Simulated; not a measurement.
Crystal: ZrBr.

```
Zr Br
1.0
     3.45439    0.00000    0.00000
    -1.72719    2.99159    0.00000
     0.00000    0.00000    9.98886
Zr Br
2 2
Direct
  0.33333 0.66667 0.37652
  0.66667 0.33333 0.62348
  0.33333 0.66667 0.81742
  0.66667 0.33333 0.18258
```

The cell comes from a database or a generator and needn't be the stable form of this composition.

Base run:

```yaml
Program: an electronic-structure code
Functional: LDA
Potentials_or_basis: built-in PAW
Cutoff: 420 eV
Density_cutoff: 1680 eV
k_mesh: 9 × 9 × 3
Occupations: gaussian, width 0.02 eV
Spin: no spin polarisation
```

Its results: band gap on the k mesh none (metal or under the smearing width); pressure -4.9 GPa; largest force 0.438 eV/Å.

Task: The run is repeated on the same cell with these changes: functional from LDA to PBEsol; occupations from gaussian, width 0.02 eV to gaussian, width 0.05 eV. What comes out?

Result: Band gap on the k mesh none (metal or under the smearing width); pressure -2.9 GPa; largest force 0.285 eV/Å.

Caveats: the PAW data sets come from PBE, with cores solved anew for the run's functional, which leaves a small shift of forces and pressure; this functional lacks dispersion, which binds the layers, so the pressure and a relaxed spacing across them are unreliable (some runs).

Not every run made on this cell is shown here.

Wall-clock times with 4 atoms in the input: LDA single point, 2.5 s; PBEsol single point, 3.1 s. They ran on 2 threads of Arm Neoverse V1. Launch command: `dft run input.yaml --threads 2 --pin off --max-ram 5632MiB --backend cpu --events-out ev --progress --plain --runs-dir out`. The times give a sense of scale, and aren't a controlled comparison. The hosts were shared with other jobs. The program was a development build.
